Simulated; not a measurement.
Input and command of a calculation (plane waves; scalar-relativistic PAW potentials unless the input names others):

```yaml
crystal:
  lattice:
    - [3.3036037674, 0.0, 0.0]
    - [0.0, 3.3036037674, 0.0]
    - [0.0, 0.0, 3.1714596167]
  atoms:
    - { symbol: K, position: [0.0, 0.0, 0.0] }
    - { symbol: F, position: [0.5, 0.5, 0.5] }
basis:
  ecutwfc: "50 eV"
kpoints:
  mp_grid: { grid: [8, 8, 8] }
hamiltonian:
  xc: lda
scf:
  occupations: { method: gaussian, width: 0.05 }
  max_iter: 60
output:
  forces: true
  eigenvalues: true
  stress: true
```

```bash
dft run input.yaml --threads 1 --pin off --max-ram 1228MiB --backend cpu --events-out ev --progress --plain --runs-dir out
```

Abridged log:
```
Pseudopotentials: kind: paw
Pseudopotential: K, paw, valence charge 9, recommended cutoff 420 eV (normal)
Pseudopotential: F, paw, valence charge 7, recommended cutoff 420 eV (normal)
Functional definition: SPW92
Crystal: 2 atoms, lattice volume = 34.613 Å³
Basis set: ecut = 50 eV, 27 PW (Γ)
Bands: 12, of which v1, the nominal top of the filled ones, is band 8 counted from 1 (7 counted from 0)
Symmetry: 16 space group operations
Space group: P4/mmm (ITA 123), of the structure as read, at distance tolerance 3.3e-5 Å
k-points: 75 of 512
Initial density: superposition of atomic densities (neutral atoms: chi_scale 0, normalization atom), corrected by the library's trained network
Initial wavefunctions: pseudopotential atomic-orbital guess
Functional: x = slater, c = lda
SCF iter   1: F=—  HF=-2129.062215 eV  |F-HF|=—  |Δ(HF+E_count)|=         —  Δρ=9.20e-1  dr2=2.34e2  ethr=1.77e-3  ⟨swp⟩=1.0  Hψ=2090  notcnv=0
SCF iter   2: F=—  HF=-1969.294055 eV  |F-HF|=—  |Δ(HF+E_count)|=    1.60e2  Δρ=1.14e-1  dr2=5.40e0  ethr=1.77e-3  ⟨swp⟩=3.0  Hψ=2908  notcnv=0  defer=3
SCF iter   3: F=—  HF=-1966.755385 eV  |F-HF|=—  |Δ(HF+E_count)|=    2.54e0  Δρ=2.46e-2  dr2=1.86e-1  ethr=1.77e-3  ⟨swp⟩=2.2  Hψ=2170  notcnv=0
SCF iter   4: F=—  HF=-1966.819652 eV  |F-HF|=—  |Δ(HF+E_count)|=   6.43e-2  Δρ=3.37e-3  dr2=6.87e-3  ethr=1.16e-3  ⟨swp⟩=1.9  Hψ=1423  notcnv=0
SCF iter   5: F=—  HF=-1966.815641 eV  |F-HF|=—  |Δ(HF+E_count)|=   4.01e-3  Δρ=6.77e-4  dr2=2.56e-4  ethr=4.29e-5  ⟨swp⟩=1.3  Hψ=949  notcnv=0
SCF iter   6: F=—  HF=-1966.815505 eV  |F-HF|=—  |Δ(HF+E_count)|=   1.37e-4  Δρ=8.89e-5  dr2=4.54e-6  ethr=1.60e-6  ⟨swp⟩=1.9  Hψ=1064  notcnv=0
SCF iter   7: F=—  HF=-1966.815503 eV  |F-HF|=—  |Δ(HF+E_count)|=   1.99e-6  Δρ=9.06e-6  dr2=4.69e-8  ethr=6.25e-10  ⟨swp⟩=2.8  Hψ=3222  notcnv=0
SCF iter   8: F=-1966.815503 eV  HF=-1966.815503 eV  |F-HF|=3.27e-11  |Δ(HF+E_count)|=   2.52e-8  Δρ=3.03e-7  dr2=5.11e-11  ethr=2.93e-10  ⟨swp⟩=1.9  Hψ=2499  notcnv=0
the search or the solves at the SCF's close seem to have found levels that the self-consistency loop had missed (the run counts 1). By its estimate they hold under 1e-12 electrons; where the run keeps them, the occupations were computed again with them
SCF 1 converged in 8 iterations: F = -1966.815503 eV  dr2 = 5.11e-11
SCF converged after 8 iterations
Free energy (F): -1966.815503 eV
Harris-Foulkes:  -1966.815503 eV  (|F-HF|=3.27e-11)
Internal energy: -1966.815366 eV  (E = F + TS)
E sigma→0 (E₀):  -1966.815434 eV
Entropy (-TS):   -0.000136 eV (-0.068 meV/atom)
Fermi energy:    9.923242 eV
--- Forces (eV/Å), atoms counted from 1 ---
  atom   1  K      0.00000000     0.00000000     0.00000000
  atom   2  F      0.00000000     0.00000000     0.00000000
--- Stress (GPa, compression-positive) ---
     -101.470426       0.000000       0.000000
        0.000000    -101.470426       0.000000
        0.000000       0.000000    -121.444637
  P = ⅓ Tr σ = -108.1285 GPa (-1081.285 kbar)
```

**Question.** What should be changed?

**Answer.** The fault is a cutoff far too low (basis.ecutwfc: 420 → "50 eV", the first being the value of the sound run). Setting it back cures it. The log, from which this was withheld above, says: «Warning: basis.ecutwfc = 50 eV is below the records' recommended 420 eV, and the density's cutoff is lower with it unless basis.ecutrho_ratio is high enough to keep the records' density cutoff: compare with a run at a higher cutoff» The run converged all the same, with an energy at zero smearing 162.9 eV/atom above the reference's, pressure -108.13 GPa, largest force 0.000 eV/Å, gap on the mesh 0.03 eV, so convergence alone doesn't show that an input is right. A reference run from the same start on usual settings converged with pressure -5.75 GPa, largest force 0.000 eV/Å, gap on the mesh 5.82 eV.

Time and hardware: 3 timed runs behind this (inputs of 2 atoms) took 0.53 to 1.8 s of wall time each, on one thread (processor not recorded). The program was a development build.
